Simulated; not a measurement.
## Computed properties of PIr$_{2}$

```
P Ir
1.0
     0.00000    2.76750    2.76750
     2.76750    0.00000    2.76750
     2.76750    2.76750    0.00000
P Ir
1 2
Direct
  0.00000 0.00000 0.00000
  0.25000 0.25000 0.25000
  0.75000 0.75000 0.75000
```

Atoms are numbered in the order listed.

The geometry is COD entry 1011371, unchecked; take it as a test cell.

Spin polarisation is left out, and whether a magnetic state lies lower isn't shown here.

Spin–orbit coupling is left out, though it moves levels of the heavy atoms by tenths of an eV or more.

Methods: DFT, PBE, all-electron LAPW, scalar-relativistic; DFT, PBE, PAW with the program's default frozen-core files, scalar-relativistic.

For LAPW: a Γ-centred 11×11×11 k mesh, Fermi–Dirac smearing of 0.05 eV, basis error target 1 meV/atom, no spin polarisation. PAW takes a cutoff of 420 eV at this cell. The runs share mesh, smearing and spin set-up. Values come from LAPW unless marked.

| Property | Result |
| --- | --- |
| Bader charges (from the PAW run) | P1 +0.32, Ir2 -0.16 e |
| Density of states at the Fermi level (0.2 eV bin) | 0.82 states/eV per cell |
| Band gap | none: with an odd electron count and no spin polarisation the bands can't all be full, a metal in this set-up (spin order or a larger cell could open a gap) |
| Volume per atom | 14.13 Å³ |

(1) Predict this quantity. Löwdin charges (with 0.51 e of the cell spilling out of the atomic basis, so their sizes and signs hang on that basis).

(2) Give the computed value. Pressure at this cell.

Answers

(1) P1 0.07, Ir2 0.22 e.

(2) 8.25 GPa.

Of two timed runs behind this (inputs of 3 atoms), the shorter took 30 s of wall time and the longer 2.1 min, on one thread (processor not recorded). Launch command: `dft run input.yaml --threads 1 --pin off --max-ram 3072MiB --backend cpu --events-out ev --progress --plain --runs-dir out`. The program was a development build.
